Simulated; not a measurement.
The system is HfZrC2.

```
Hf Zr C
1.0
     3.30630    0.00000    0.00000
     0.00000    3.30630    0.00000
     0.00000    0.00000    4.66789
Hf Zr C
1 1 2
Direct
  0.00000 0.00000 0.00000
  0.50000 0.50000 0.50000
  0.50000 0.50000 0.00000
  0.00000 0.00000 0.50000
```

The cell comes from a database or a generator and needn't be the stable form of this composition.

* Program: an electronic-structure code
* Task: single point
* Functional: PBE
* Potentials or basis: built-in PAW
* Cutoff: 420 eV (not typed: the program's choice for these potentials)
* k mesh: 8 × 8 × 6
* Occupations: fermi-dirac, width 0.05 eV
* Spin: no spin polarisation

On this cell: pressure 1.0 GPa; largest force under 0.003 eV/Å; band gap on the k mesh none (metal or under the smearing width).

The same run follows on a disturbed copy (atoms moved at random, drawn with an rms of 0.05 Å):

```
Hf Zr C
1.0
     3.30630    0.00000    0.00000
     0.00000    3.30630    0.00000
     0.00000    0.00000    4.66789
Hf Zr C
1 1 2
Cartesian
  0.0352 -0.0067 0.0101
  1.6759 1.6826 2.2824
  1.6460 1.6993 0.0084
  0.0122 -0.0047 2.3239
```

Question: What changes?

Answer: The energy (extrapolated to zero smearing) moves by +11.5 meV/atom; pressure 1.6 GPa; largest force 0.929 eV/Å; band gap on the k mesh none (metal or under the smearing width).

Forces in eV/Å, atoms in the order of the input:
```
Hf  -0.291  0.357 -0.574
Zr  -0.097 -0.250  0.890
C    0.285 -0.323 -0.274
C    0.102  0.216 -0.042
```

Stress tensor (GPa, compression positive):
```
 1.49 -0.30  0.10
-0.30  1.39 -0.15
 0.10 -0.15  1.83
```

Timing: of two timed runs behind this (PBE single point; inputs of 4 atoms), the shorter took 2.4 s of wall time and the longer 12 s, on 2 threads of Arm Neoverse V1. Launch command: `dft run input.yaml --threads 2 --pin off --max-ram 5120MiB --backend cpu --events-out ev --progress --plain --runs-dir out`. The hosts were shared, so the times are rough. The program was a development build.
